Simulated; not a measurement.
AlGaN₂: course of a relaxation

All numbers below come from an electronic-structure code, DFT r2SCAN, scalar-relativistic, plane waves, PAW. (500 eV cutoff, 12×12×6 k-mesh, Gaussian smearing of 0.02 eV, no spin polarisation)

What was changed: biaxial strain in the a-b plane, c and atoms relaxed: -2.0 %.

Command:

```bash
dft run input.yaml --threads 1 --pin off --max-ram 2560MiB --backend cpu --events-out ev --progress --plain --runs-dir out
```

Input:

```yaml
crystal:
  lattice:
    - [3.0804968088, 0.0, 0.0]
    - [-1.5402484044, 2.6677884927, 0.0]
    - [0.0, 0.0, 5.1541667105]
  atoms:
    - { symbol: Al, position: [0.0, 0.0, 0.9993125558] }
    - { symbol: Ga, position: [0.6666666667, 0.3333333333, 0.4973012058] }
    - { symbol: "N", position: [0.6666666667, 0.3333333333, 0.1122040995] }
    - { symbol: "N", position: [0.0, 0.0, 0.6275821489] }
basis:
  ecutwfc: 500
kpoints:
  mp_grid: { grid: [12, 12, 6] }
hamiltonian:
  xc: r2scan
scf:
  occupations: { method: gaussian, width: 0.02 }
output:
  forces: true
  stress: true
  eigenvalues: true
relax:
  adjacent_minimum: "off"
  f_tol: 0.008
  max_steps: 40
  cell: { stress_tol: 0.015, fix: [a, b, gamma] }
```

F is the free energy. Steps run on the plane waves of an earlier cell, but the last one, and at times one on the way, on a freshly chosen basis, so a repeated geometry can differ a little in energy. The held parts of the cell keep their stress, so P needn't end at zero.

Steps:

```tsv
step	F − F(1) (eV)	largest force component (eV/Å)	V (Å³/atom)	P (GPa)
1	0.0000	0.404	10.589	6.62
2	-0.0052	0.285	10.577	6.76
3	-0.0103	0.094	10.567	6.74
4	-0.0104	0.045	10.563	6.82
5	-0.0105	0.030	10.566	6.76
6	-0.0105	0.004	10.564	6.81
7	-0.0105	0.000	10.565	6.80
8	-0.0105	0.000	10.565	6.80
```

Relaxed structure:

```cif
data_structure
_symmetry_space_group_name_H-M 'P 1'
_symmetry_Int_Tables_number 1
_cell_length_a 3.0805
_cell_length_b 3.0805
_cell_length_c 5.1421
_cell_angle_alpha 90.000
_cell_angle_beta 90.000
_cell_angle_gamma 120.000
_cell_volume 42.26
loop_
_atom_site_label
_atom_site_type_symbol
_atom_site_fract_x
_atom_site_fract_y
_atom_site_fract_z
_atom_site_occupancy
Al1 Al 0.00000 0.00000 0.99710 1
Ga1 Ga 0.66667 0.33333 0.49446 1
N1 N 0.66667 0.33333 0.11457 1
N2 N 0.00000 0.00000 0.63028 1
```

It takes space group P3m1 (No. 156, trigonal). The conventional cell has a = 3.080 Å, b = 3.080 Å, c = 5.142 Å, α = 90.00°, β = 90.00°, γ = 120.00°. Al (site symmetry 3m) is surrounded by 4 N at 1.88 to 1.89 Å. Around Ga (site symmetry 3m) lie 4 N at 1.91 to 1.95 Å. N (site symmetry 3m) is surrounded by 3 Al at 1.88 Å and 1 Ga at 1.95 Å. N (site symmetry 3m) has 1 Al at 1.89 Å and 3 Ga at 1.91 Å as nearest neighbours.

The run converged. The run took 120 s on 1 thread of Arm Neoverse V1, with other jobs on the host, peak memory 0.51 GiB.